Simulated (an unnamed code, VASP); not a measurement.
## Ta2C: VASP beside the unnamed code

The input INCAR:

```
SYSTEM = Ta2C
PREC = Accurate
ENCUT = 520
EDIFF = 1E-7
ISMEAR = -1
SIGMA = 0.05
LREAL = .False.
LASPH = .True.
NELM = 80
ALGO = Normal
ISIF = 2
LWAVE = .False.
LCHARG = .False.
GGA = PE
NBANDS = 20
```

Contents of KPOINTS:

```
regular mesh
0
Gamma
  10 10 6
  0 0 0
```

POSCAR

```
Ta2C
1.0
    3.0424964951      0.0000000000      0.0000000000
   -1.5212482475      2.6348792556      0.0000000000
    0.0000000000      0.0000000000      4.8454247282
Ta C
2 1
Direct
    0.6666666667      0.3333333333      0.7479900000
    0.3333333333      0.6666666667      0.2520100000
    0.0000000000      0.0000000000      0.0000000000
```

The input input.yaml:

```yaml
crystal:
  lattice:
    - [3.0424964951, 0.0, 0.0]
    - [-1.5212482475, 2.6348792556, 0.0]
    - [0.0, 0.0, 4.8454247282]
  atoms:
    - { symbol: Ta, position: [0.6666666667, 0.3333333333, 0.74799] }
    - { symbol: Ta, position: [0.3333333333, 0.6666666667, 0.25201] }
    - { symbol: C, position: [0.0, 0.0, 0.0] }
hamiltonian:
  xc: pbe
  pseudopotentials: { kind: paw }
kpoints:
  mp_grid: { grid: [10, 10, 6] }
scf:
  occupations: { method: fermi_dirac, width: 0.05 }
output:
  forces: true
  stress: true
  eigenvalues: true
```

Change from the starting cell: volume scaled by 0.94.

Alike in both runs: task single point; functional PBE; k mesh 10 × 10 × 6; occupations fermi-dirac, width 0.05 eV; no spin polarisation.

|  | VASP | unnamed code |
| --- | --- | --- |
| version | VASP 6.6.1 | unnamed code |
| potentials or method | VASP PAW PBE potentials, release 64 (Ta_pv, C) | unnamed-code PAW |
| plane-wave cutoff (eV) | 520 | 420 |
| valence electrons in the cell | 26 | 30 |

The unnamed code gave:

- gap on the k mesh at the Fermi level (eV): none
- pressure (GPa): 24.4
- largest component of the traceless stress (GPa): 0.13
- rms of the force components (eV/Å): 0.375

Question: What did VASP give for the same quantities?

Answer: gap on the k mesh at the Fermi level (eV): none; pressure (GPa): 25.0; largest component of the traceless stress (GPa): 0.14; rms of the force components (eV/Å): 0.397.

Atom by atom the forces differ by 0.022 eV/Å (rms over components). A gap of «none» marks a metal or a gap that the smearing closes. The two sets of potentials don't hold the same shells in valence.

Spin-orbit coupling is left out, which matters for the levels of Ta.

Run times:

|  | VASP | unnamed code |
| --- | --- | --- |
| wall time | not given | 2.1 s |
| run on | 1 core | 1 thread |
| processor | Intel Xeon Platinum 8488C (Sapphire Rapids) | Intel Xeon at 2.3 GHz |
| launch command | `mpirun -np 1 vasp_std > vasp.out` | `dft run input.yaml --threads 1 --pin off --max-ram 3584MiB --backend cpu --events-out ev --progress --plain --runs-dir out` |

Each run was timed once on a host shared with other jobs, which can slow it. A time includes anything else that the run computed. The unnamed code was a development build. These times show the scale of the cost.
